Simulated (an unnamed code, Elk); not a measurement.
**N K-edge absorption of HfN**

```
Hf N
1.0
     0.00000    2.25900    2.25900
     2.25900    0.00000    2.25900
     2.25900    2.25900    0.00000
Hf N
1 1
Direct
  0.00000 0.00000 0.00000
  0.50000 0.50000 0.50000
```

Atoms are numbered in the order listed.

Conventional cell: a = 4.518 Å, b = 4.518 Å, c = 4.518 Å, α = 90.00°, β = 90.00°, γ = 90.00°. Hf (atom 1) has 6 N at 2.26 Å as nearest neighbours. Around N (atom 2) lie 6 Hf at 2.26 Å.

The cell comes from COD entry 1539063, which wasn't checked; take it as a given geometry.

Spin polarisation is left out, and whether a magnetic state lies lower isn't shown here.

No spin–orbit coupling, which matters for the heavy atoms here.

Theory: DFT, PBE, all-electron APW+lo, Dirac cores, scalar-relativistic bands in Elk 11.2.3 with local patches.

Numerical set-up: a Γ-centred 9×9×9 k mesh, Fermi–Dirac smearing of 0.272 eV, R·Kmax = 8 on the mean sphere radius, lmax = 10, no spin polarisation; the unnamed code's LAPW agrees with Elk's plain run of this crystal in finding no gap (where the two part, Elk's levels and gaps are left out).

The N 1s shell is put among the bands by a local orbital, and Im ε is summed over dipole transitions between independent particles: no core hole and no many-body shifts, Lorentzian width 0.27 eV, then smoothed by a Gaussian of σ = 0.45 eV. The mean is that of the xx, yy and zz components. Energies count from the threshold (the core level to the lowest empty state), 378 eV on the Kohn–Sham scale; measured edges lie higher. Heights depend on the basis, and the smearing of the occupations adds weight just under the threshold. Peak positions grow less certain, by 1 to 2 eV, past some 12 eV over an onset, and fine ripples come from the finite k mesh.

Question: Where do the distinct peaks (prominence of 5 units or more within the range shown) of the orientation-averaged spectrum lie (height, with the largest as 100)?

Answer: 3.7 eV (65), 8.9 eV (100), 15.8 eV (35).

Question: Tabulate the spectrum, scaled to 100 at the maximum of the mean.

Answer: 
```
E − threshold (eV)  mean
              -1.4     3
              -0.6     8
               0.2    20
               1.0    33
               1.8    37
               2.6    51
               3.4    64
               4.2    64
               5.0    56
               5.8    49
               6.5    48
               7.3    55
               8.1    74
               8.9   100
               9.7    78
              10.5    75
              11.3    60
              12.1    36
              12.9    25
              13.7    25
              14.5    27
              15.3    32
              16.1    33
              16.9    14
              17.7     6
```

Wall-clock times with 2 atoms in the input: unnamed code, 14 s, on one thread (processor not recorded). The unnamed code was a development build.
